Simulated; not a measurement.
HgS: the effect of functional

HgS:

```
Hg S
1.0
     0.00000    2.92585    2.92585
     2.92585    0.00000    2.92585
     2.92585    2.92585    0.00000
Hg S
1 1
Direct
  0.00000 0.00000 0.00000
  0.75000 0.75000 0.75000
```

Measurements of this composition are mostly on another form, of space group No. 152.

Alike in all runs:

* Program: an electronic-structure code
* Task: single point
* Potentials or basis: all-electron PAW datasets made for the crystal
* k mesh: 6 × 6 × 6
* Occupations: fermi-dirac, width 0.05 eV
* Spin: no spin polarisation

**Question.** One run gave: gap on the mesh 0.43 eV; pressure 2.4 GPa. Which functional did it use?
A. HSE06
B. PBEsol
C. PBE0

**Answer.** A.

```tsv
functional	cutoff	gap on the mesh (eV)	pressure (GPa)
PBEsol	260 eV (chosen from the basis error)	none	0.8
HSE06	290 eV (chosen from the basis error)	0.43	2.4
PBE0	290 eV (chosen from the basis error)	1.03	2.3
```

Caveats: the program warned that the printed levels may be off, so bands, gaps and densities of states are rough (some runs); spin-orbit coupling is left out, which moves the levels of the heavy elements (some runs); the k mesh is thin for a metal, which can move the energy by tens of meV per atom (some runs).

A gap of «none» marks a metal or a gap under the smearing width.

The runs don't all hold the same shells in valence.

Wall-clock times with 2 atoms in the input: PBEsol single point, 6.2 s; PBE0 single point, 6.4 min; HSE06 single point, 6.5 min. They ran on 2 threads of Intel Xeon at 2.5 GHz (Skylake/Cascade Lake). The times give a sense of scale, and aren't a controlled comparison. The hosts were shared, and the program was a development build.
